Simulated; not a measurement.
# TaF3 (Pm-3m): a series of runs

The runs below take TaF3 through single point, equation of state, with LDA.

All numbers are computed with an electronic-structure code; they aren't measurements. Logs are shortened: lines on timing, memory, paths and dates and some standing lists are left out, and cuts for length are marked.

## 1. The structure

Symmetry: Pm-3m, No. 221, cubic system. The conventional cell has a = 3.901 Å, b = 3.901 Å, c = 3.901 Å, α = 90.00°, β = 90.00°, γ = 90.00°. Ta (site symmetry m-3m) has 6 F at 1.95 Å as nearest neighbours. F (site symmetry 4/mmm) is surrounded by 2 Ta at 1.95 Å.

## 2. Single point, LDA, 13.95 Å³/atom (volume scaled by 0.94)

Contents of input.yaml:

```yaml
crystal:
  lattice:
    - [3.8215613273, 0.0, 0.0]
    - [0.0, 3.8215613273, 0.0]
    - [0.0, 0.0, 3.8215613273]
  atoms:
    - { symbol: Ta, position: [0.0, 0.0, 0.0] }
    - { symbol: F, position: [0.0, 0.0, 0.5] }
    - { symbol: F, position: [0.0, 0.5, 0.0] }
    - { symbol: F, position: [0.5, 0.0, 0.0] }
kpoints:
  mp_grid: { grid: [7, 7, 7] }
scf:
  occupations: { method: fermi_dirac, width: 0.05 }
hamiltonian:
  xc: lda
  pseudopotentials: { kind: all_electron, lapw: { basis_error: 0.002 } }
output:
  forces: true
  stress: true
  eigenvalues: true
```

Potentials or basis: all-electron LAPW, scalar-relativistic.

Command:

```console
dft run input.yaml --threads 2 --pin off --max-ram 8192MiB --backend cpu --events-out ev --progress --plain --runs-dir out
```

Standard output:

```text
Warning: RAYON_NUM_THREADS=2 ignored (pool sized by the plan → 2); use --threads N
LAPW: plane waves up to 11.338 Å⁻¹, error target 2.0e-3 eV per atom; small_component_spin mean_spin; F in spheres of 0.819 Å, 9 of its electrons in bands, Dirac shells []; Ta in spheres of 1.092 Å, 45 of its electrons in bands, Dirac shells [] (how accurate: hamiltonian.pseudopotentials.lapw.basis_error, Limitations)
Engine: dft, aarch64-unknown-linux-gnu
Pseudopotentials: kind: all_electron
Pseudopotential: Ta, LAPW, valence charge 45, lapw/all_electron/scalar/gaussian/Ta, Koelling and Harmon's equation, gaussian nucleus
Pseudopotential: F, LAPW, valence charge 9, lapw/all_electron/scalar/gaussian/F, Koelling and Harmon's equation, gaussian nucleus
Functional definition: SPW92
  exchange = slater_x
  correlation = pw_c
Crystal: 4 atoms, lattice volume = 55.811 Å³
Basis set: ecut = 489.74532986438174 eV, 1357 PW (Γ), exchange–correlation at level 2
Bands: 44, of which v1, the nominal top of the filled ones, is band 36 counted from 1 (35 counted from 0)
Symmetry: 48 space group operations
Space group: Pm-3m (ITA 221), of the structure as read, at distance tolerance 3.8e-5 Å
k-points: 20 of 343
Non-local potential: Ta, projectors of the file, none
Non-local potential: F, projectors of the file, none
Initial density: superposition of atomic densities (chi_scale 0.1, normalization cell, long waves kept (reshape's long-wave potential 0.01 eV rms))
Initial wavefunctions: plane waves of lowest kinetic energy (no species holds an atomic orbital)
Functional: x = slater, c = lda
iter 1 solved again at ethr=3.03e-3 eV; its pass at ethr=1.00e-1 eV (dr2=2.18e0 eV) is discarded
SCF iter   1: F=—  HF=-432434.127977 eV  |F-HF|=—  |Δ(HF+E_count)|=         —  Δρ=6.52e-2  dr2=2.18e0  ethr=3.03e-3  ⟨swp⟩=2.1  Hψ=5619  notcnv=0
preconditioner: auto → LDOS  [metal: Δε(μ)=0.032 eV  Ē_g=24.423 eV  σ=0.050 eV  W_gap=0.16  n_scr=18 (ndim 8)  ℏωp=33.7 eV  f_vac=0.317  D(μ)=4.20/eV (n_scr^D=56)  β→1.0]
iter 2 solved again at ethr=1.47e-4 eV; its pass at ethr=3.03e-3 eV (dr2=1.06e-1 eV) is discarded
SCF iter   2: F=—  HF=-432432.934059 eV  |F-HF|=—  |Δ(HF+E_count)|=    1.19e0  Δρ=2.37e-2  dr2=1.06e-1  ethr=1.47e-4  ⟨swp⟩=2.0  Hψ=4765  notcnv=0
SCF iter   3: F=—  HF=-432432.769711 eV  |F-HF|=—  |Δ(HF+E_count)|=   1.64e-1  Δρ=8.60e-3  dr2=4.12e-2  ethr=1.47e-4  ⟨swp⟩=3.0  Hψ=2865  notcnv=0
SCF iter   4: F=—  HF=-432432.769216 eV  |F-HF|=—  |Δ(HF+E_count)|=         —  Δρ=3.29e-3  dr2=6.76e-3  ethr=5.72e-5  ⟨swp⟩=2.0  Hψ=2592  notcnv=0
the basis was enlarged: its passes take 157.5 KiB over the memory plan, 2 of 2 planned eigensolver slots
SCF iter   5: F=—  HF=-432432.752256 eV  |F-HF|=—  |Δ(HF+E_count)|=   1.70e-2  Δρ=2.33e-3  dr2=3.33e-3  ethr=9.39e-6  ⟨swp⟩=2.0  Hψ=2501  notcnv=0
SCF iter   6: F=—  HF=-432432.751548 eV  |F-HF|=—  |Δ(HF+E_count)|=   7.08e-4  Δρ=6.06e-4  dr2=3.36e-4  ethr=4.63e-6  ⟨swp⟩=2.8  Hψ=2564  notcnv=0
SCF iter   7: F=—  HF=-432432.751429 eV  |F-HF|=—  |Δ(HF+E_count)|=   1.18e-4  Δρ=8.46e-5  dr2=9.36e-6  ethr=4.67e-7  ⟨swp⟩=2.8  Hψ=2538  notcnv=0
SCF iter   8: F=—  HF=-432432.751427 eV  |F-HF|=—  |Δ(HF+E_count)|=   2.05e-6  Δρ=1.50e-5  dr2=1.77e-7  ethr=1.30e-8  ⟨swp⟩=2.8  Hψ=2544  notcnv=0
SCF iter   9: F=-432432.751427 eV  HF=-432432.751427 eV  |F-HF|=7.28e-9  |Δ(HF+E_count)|=   6.36e-8  Δρ=3.23e-6  dr2=7.17e-9  ethr=2.45e-10  ⟨swp⟩=3.0  Hψ=2576  notcnv=0
SCF 1 converged in 9 iterations: F = -432432.751427 eV  dr2 = 7.17e-9
SCF converged after 9 iterations
Free energy (F): -432432.751427 eV
Harris-Foulkes:  -432432.751427 eV  (|F-HF|=7.28e-9)
Internal energy: -432432.721892 eV  (E = F + TS)
E sigma→0 (E₀):  -432432.736660 eV
Entropy (-TS):   -0.029536 eV (-7.384 meV/atom)
Fermi energy:    12.633305 eV
--- Per-component energies (eV) ---
  E_band       = -9684.758483
  E_kinetic    = 481653.829794
  E_xc         = -9180.462888
  E_electrostatic = -904906.088797  (all electrons and nuclei)
  E_smearing   = -0.029536  (= −TS)
  E_closure    = 0.000000  (closes the sum)
  E_atoms      = -432406.048036  (free atoms, spherical and without spin; not in F)
  Σ components = -432432.751427   (vs F -432432.751427, Δ=0.00e0)
  Basis errors (estimates in eV, not in F): energy 9.6e-4 per atom: plane waves 9.0e-4 (5.6e-4 summed), levels above the bands 1.9e-76, relativity 1.6e-8, radial functions 6.8e-5, core shells 1.8e-10; eigenvalues (radial functions only) 1.3e-5; not estimated: angular momenta, meshes, grids; target (lapw.basis_error) 2.0e-3; muffin-tin radii F 0.819 Å, Ta 1.092 Å
--- Forces (eV/Å), atoms counted from 1 ---
  atom   1  Ta     0.00000000    -0.00000000     0.00000000
  atom   2  F     -0.00000000    -0.00000000     0.00000000
  atom   3  F     -0.00000000     0.00000000     0.00000000
  atom   4  F      0.00000000     0.00000000     0.00000000
  max |Σ_I F_I| component: 2.52e-29 eV/Å
--- Stress (GPa, compression-positive) ---
       29.106457       0.000000       0.000000
        0.000000      29.106457       0.000000
        0.000000       0.000000      29.106457
  P = ⅓ Tr σ = 29.1065 GPa (291.065 kbar)
--- Band table (eV; the first three rows and the last of 20) ---
  k-point 0: bands = ["-642.8614", "-642.8614", "-642.8614", "-522.6746", "-383.6605", "-383.6605", "-383.6605", "-205.7824", "-205.7824", "-205.7255", "-205.7255", "-205.7255", "-57.4820", "-24.4472", "-24.4472", "-24.4472", "-16.4747", "-16.1449", "-16.1449", "-9.1928", "-9.1928", "-9.1928", "-9.0996", "-9.0996", "-9.0996", "-9.0317", "2.2521", "2.2521", "2.2521", "3.1035", "3.1035", "3.1035", "3.2567", "3.2567", "3.2567", "11.2397", "11.2397", "11.2397", "11.8150", "15.6198", "15.6198", "20.9420", "20.9420", "22.0669"]
  k-point 1: bands = ["-642.8614", "-642.8614", "-642.8614", "-522.6746", "-383.6605", "-383.6605", "-383.6605", "-205.7824", "-205.7824", "-205.7255", "-205.7255", "-205.7255", "-57.4815", "-24.5448", "-24.4457", "-24.4457", "-16.4093", "-16.1432", "-15.9380", "-9.1920", "-9.1920", "-9.1754", "-9.0997", "-9.0983", "-9.0983", "-9.0318", "1.8826", "2.2482", "2.2482", "2.8499", "2.9865", "2.9865", "3.0720", "3.2314", "3.2314", "11.2585", "11.5833", "11.5833", "12.1348", "15.6498", "16.1865", "19.7131", "21.1261", "21.8462"]
  k-point 2: bands = ["-642.8614", "-642.8614", "-642.8614", "-522.6746", "-383.6605", "-383.6605", "-383.6605", "-205.7824", "-205.7824", "-205.7255", "-205.7255", "-205.7255", "-57.4805", "-24.7495", "-24.4422", "-24.4422", "-16.3672", "-16.1394", "-15.3562", "-9.1902", "-9.1902", "-9.1259", "-9.1000", "-9.0952", "-9.0952", "-9.0319", "0.6453", "2.2280", "2.2280", "2.4998", "2.7170", "2.7170", "3.0024", "3.2223", "3.2223", "11.3013", "12.3551", "12.3551", "12.9628", "15.7133", "16.6311", "18.8178", "21.5810", "22.4229"]
  k-point 19: bands = ["-642.8614", "-642.8614", "-642.8614", "-522.6746", "-383.6605", "-383.6605", "-383.6605", "-205.7824", "-205.7824", "-205.7255", "-205.7255", "-205.7255", "-57.4754", "-24.8842", "-24.8836", "-24.8836", "-14.8470", "-14.8293", "-14.8293", "-9.0868", "-9.0868", "-9.0867", "-9.0597", "-9.0590", "-9.0590", "-9.0330", "-0.4349", "-0.4349", "-0.2281", "0.7913", "0.8129", "0.8129", "3.7692", "3.7692", "3.7881", "14.4337", "14.5134", "14.5134", "15.9085", "18.9345", "19.7653", "19.7653", "20.6443", "20.6443"]
```

It took 13 s on 2 threads of Arm Neoverse V2, shared host; peak memory 0.44 GiB.

Results:

```yaml
Free_energy: -432432.7514 eV
Pressure: 29.1 GPa
Band_gap_on_the_k_mesh: none (metal or under the smearing width)
```

## 3. Single point, LDA, 14.25 Å³/atom (volume scaled by 0.96)

Edit input.yaml of step 2 so:

```diff
@@ -2,5 +2,5 @@
   lattice:
-    - [3.8215613273, 0.0, 0.0]
-    - [0.0, 3.8215613273, 0.0]
-    - [0.0, 0.0, 3.8215613273]
+    - [3.8484746178, 0.0, 0.0]
+    - [0.0, 3.8484746178, 0.0]
+    - [0.0, 0.0, 3.8484746178]
   atoms:
```

Potentials or basis: all-electron LAPW, scalar-relativistic.

Command:

```console
dft run input.yaml --threads 2 --pin off --max-ram 8192MiB --backend cpu --events-out ev --progress --plain --runs-dir out
```

Wall time 12 s (2 threads of Arm Neoverse V2, shared host); peak memory 0.44 GiB.

Results (log left out):

| Quantity | Value |
| --- | --- |
| Free energy | -432432.9482 eV |
| Pressure | 24.1 GPa |
| Band gap on the k mesh | none (metal or under the smearing width) |

## 4. Single point, LDA, 14.55 Å³/atom (volume scaled by 0.98)

Edit input.yaml of step 3 so:

```diff
@@ -2,5 +2,5 @@
   lattice:
-    - [3.8484746178, 0.0, 0.0]
-    - [0.0, 3.8484746178, 0.0]
-    - [0.0, 0.0, 3.8484746178]
+    - [3.8750166607, 0.0, 0.0]
+    - [0.0, 3.8750166607, 0.0]
+    - [0.0, 0.0, 3.8750166607]
   atoms:
```

Command:

```console
dft run input.yaml --threads 2 --pin off --max-ram 8192MiB --backend cpu --events-out ev --progress --plain --runs-dir out
```

It took 12 s on 2 threads of Arm Neoverse V2, shared host; peak memory 0.44 GiB.

Results (log left out):

- Free energy: -432433.1098 eV
- Pressure: 19.6 GPa
- Band gap on the k mesh: none (metal or under the smearing width)

## 5. Single point, LDA, 14.84 Å³/atom

Edit input.yaml of step 4 so:

```diff
@@ -2,5 +2,5 @@
   lattice:
-    - [3.8750166607, 0.0, 0.0]
-    - [0.0, 3.8750166607, 0.0]
-    - [0.0, 0.0, 3.8750166607]
+    - [3.9012, 0.0, 0.0]
+    - [0.0, 3.9012, 0.0]
+    - [0.0, 0.0, 3.9012]
   atoms:
```

Command:

```console
dft run input.yaml --threads 2 --pin off --max-ram 8192MiB --backend cpu --events-out ev --progress --plain --runs-dir out
```

Wall time 12 s (2 threads of Arm Neoverse V2, shared host); peak memory 0.44 GiB.

Results (log left out):

| Quantity | Value |
| --- | --- |
| Free energy | -432433.2400 eV |
| Pressure | 15.6 GPa |
| Band gap on the k mesh | none (metal or under the smearing width) |

## 6. Single point, LDA, 15.14 Å³/atom (volume scaled by 1.02)

Edit input.yaml of step 5 so:

```diff
@@ -2,5 +2,5 @@
   lattice:
-    - [3.9012, 0.0, 0.0]
-    - [0.0, 3.9012, 0.0]
-    - [0.0, 0.0, 3.9012]
+    - [3.9270365145, 0.0, 0.0]
+    - [0.0, 3.9270365145, 0.0]
+    - [0.0, 0.0, 3.9270365145]
   atoms:
```

Potentials or basis: all-electron LAPW, scalar-relativistic.

Command:

```console
dft run input.yaml --threads 2 --pin off --max-ram 8192MiB --backend cpu --events-out ev --progress --plain --runs-dir out
```

It took 12 s on 2 threads of Arm Neoverse V2, shared host; peak memory 0.44 GiB.

The run converged. Its results:

```yaml
Free_energy: -432433.3420 eV
Pressure: 12.0 GPa
Band_gap_on_the_k_mesh: none (metal or under the smearing width)
```

## 7. Single point, LDA, 15.44 Å³/atom (volume scaled by 1.04)

Edit input.yaml of step 6 so:

```diff
@@ -2,5 +2,5 @@
   lattice:
-    - [3.9270365145, 0.0, 0.0]
-    - [0.0, 3.9270365145, 0.0]
-    - [0.0, 0.0, 3.9270365145]
+    - [3.9525374662, 0.0, 0.0]
+    - [0.0, 3.9525374662, 0.0]
+    - [0.0, 0.0, 3.9525374662]
   atoms:
```

Command:

```console
dft run input.yaml --threads 2 --pin off --max-ram 8192MiB --backend cpu --events-out ev --progress --plain --runs-dir out
```

Run time: 12 s. Hardware: 2 threads of Arm Neoverse V2, shared host; peak memory 0.44 GiB.

It converged, with:

```
Free energy            : -432433.4184 eV
Pressure               : 8.7 GPa
Band gap on the k mesh : none (metal or under the smearing width)
```

## 8. Single point, LDA, 15.73 Å³/atom (volume scaled by 1.06)

Edit input.yaml of step 7 so:

```diff
@@ -2,5 +2,5 @@
   lattice:
-    - [3.9525374662, 0.0, 0.0]
-    - [0.0, 3.9525374662, 0.0]
-    - [0.0, 0.0, 3.9525374662]
+    - [3.9777135428, 0.0, 0.0]
+    - [0.0, 3.9777135428, 0.0]
+    - [0.0, 0.0, 3.9777135428]
   atoms:
```

Command:

```console
dft run input.yaml --threads 2 --pin off --max-ram 8192MiB --backend cpu --events-out ev --progress --plain --runs-dir out
```

Wall time 13 s (2 threads of Arm Neoverse V2, shared host); peak memory 0.44 GiB.

It converged, with:

```
Free energy            : -432433.4719 eV
Pressure               : 5.7 GPa
Band gap on the k mesh : none (metal or under the smearing width)
```

## 9. Equation of state, LDA

Potentials or basis: all-electron LAPW, scalar-relativistic.

No new run: the results of the series are fitted here.

Results:

- Equilibrium volume: 16.43 Å³/atom (rough: see the caveat)
- Bulk modulus: 121 GPa (rough)

Energy against volume, from the lowest point:
| volume (Å³/atom) | energy (meV/atom) |
| --- | --- |
| 13.953 | 180.12 |
| 14.250 | 130.92 |
| 14.547 | 90.52 |
| 14.843 | 57.98 |
| 15.140 | 32.49 |
| 15.437 | 13.36 |
| 15.734 | 0.00 |

Caveat: the minimum lies near or beyond the end of the volumes run.
